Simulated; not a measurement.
A (010) slab of NbB (Cmcm (No. 63)), 12 planes, outer planes B (top) and B (bottom), with 12 atoms (Nb6B6) in a surface cell of A = 10.480 Å², as cut from the bulk:

```yaml
crystal:
  lattice:
    - [3.17106, 0.00000, 0.00000]
    - [0.00000, 3.30497, 0.00000]
    - [0.00000, 0.00000, 27.11736]
  atoms:
    - { symbol: B, position: [0.75000, 0.00000, 0.27658] }
    - { symbol: Nb, position: [0.25000, 0.50000, 0.30473] }
    - { symbol: Nb, position: [0.75000, 0.00000, 0.37235] }
    - { symbol: B, position: [0.25000, 0.50000, 0.40050] }
    - { symbol: B, position: [0.75000, 0.50000, 0.43804] }
    - { symbol: Nb, position: [0.25000, 0.00000, 0.46619] }
    - { symbol: Nb, position: [0.75000, 0.50000, 0.53381] }
    - { symbol: B, position: [0.25000, 0.00000, 0.56196] }
    - { symbol: B, position: [0.75000, 0.00000, 0.59950] }
    - { symbol: Nb, position: [0.25000, 0.50000, 0.62765] }
    - { symbol: Nb, position: [0.75000, 0.00000, 0.69527] }
    - { symbol: B, position: [0.25000, 0.50000, 0.72342] }
```

Method: DFT PBE, scalar-relativistic, plane waves, PAW. Plane waves to 420 eV, a k mesh through Γ of 11×11×1 on the computed 12-atom cell and Gaussian smearing (0.10 eV); no spin polarisation.

Against the same 12 atoms in the bulk, the slab as cut lies 5.129 eV higher and the relaxed slab 4.268 eV higher.

Q: Work out the surface energy before and after relaxation.

A: The slab has two faces, so γ = (E_slab − N·E_bulk)/(2A), the mean of both. As cut: 5.129/(2 × 10.480) = 0.2447 eV/Å², and 1 eV/Å² = 16.02 J/m², so γ = 3.92 J/m². Relaxed: 4.268/(2 × 10.480) = 0.2036 eV/Å² = 3.26 J/m². Relaxation recovers 17 % of the cost of cutting.

Q: What is the ideal work of this cut, per area?

A: Griffith's ideal work is 2γ: 7.84 J/m² if the new faces stay rigid, 6.52 J/m² if they relax. Other cuts parallel to this plane can cost less. One thickness was run, 12 planes, so γ can still shift with it.

Wall time of the runs, where recorded: PBE single point (2 runs, 4 to 12 atoms), 9.6 to 26 s each; PBE cell relaxation (4 atoms), 2.3 min; PBE relaxation (12 atoms), 2.9 min. They ran on one thread (processor not recorded). The times give a sense of scale, and aren't a controlled comparison. The program was a development build.
